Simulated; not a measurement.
Runs of the program on In. The structure is hexagonal, space group P6_3/mmc (No. 194). Conventional cell: a = 3.335 Å, b = 3.335 Å, c = 5.509 Å, α = 90.00°, β = 90.00°, γ = 120.00°. In (site symmetry -6m2) has 12 In at 3.34 to 3.36 Å as nearest neighbours. This isn't the form of In at room conditions, which is tetragonal.

```tsv
task	level	cutoff (eV)	pressure (GPa)	V0 of scaled cells (Å³/atom)	B0 (GPa)
band structure	LDA	168	(b)	-	-
band structure	PBEsol	168	-1.4	-	-
equation of state	r2SCAN	-	-	26.38	(a)
equation of state	PBEsol	-	-	25.63	44
```

Alike in all rows: potentials or basis all-electron LAPW, scalar-relativistic; no spin polarisation; cell as given; k mesh 9 × 9 × 5; smearing fermi-dirac 0.05 eV; basis error allowed 0.001 eV/atom.

**Question.** Fill in the values left out.

**Answer.** (a) 41; (b) -2.9.

Caveats: the cell was scaled at fixed shape and fractional positions, which overstates the stiffness of a crystal with free parameters, most of all of layers and chains (some runs).

Runs at the PBE level aren't shown here.

Timing: 4 timed runs behind this (inputs of 2 atoms) needed 12 to 93 s of wall time each, on one thread of Intel Xeon at 2.7 GHz. Of these: PBEsol band structure, 12 s; r2SCAN equation of state, 93 s. The times give a sense of scale, and aren't a controlled comparison. The hosts were shared, so the times are rough. The program was a development build.
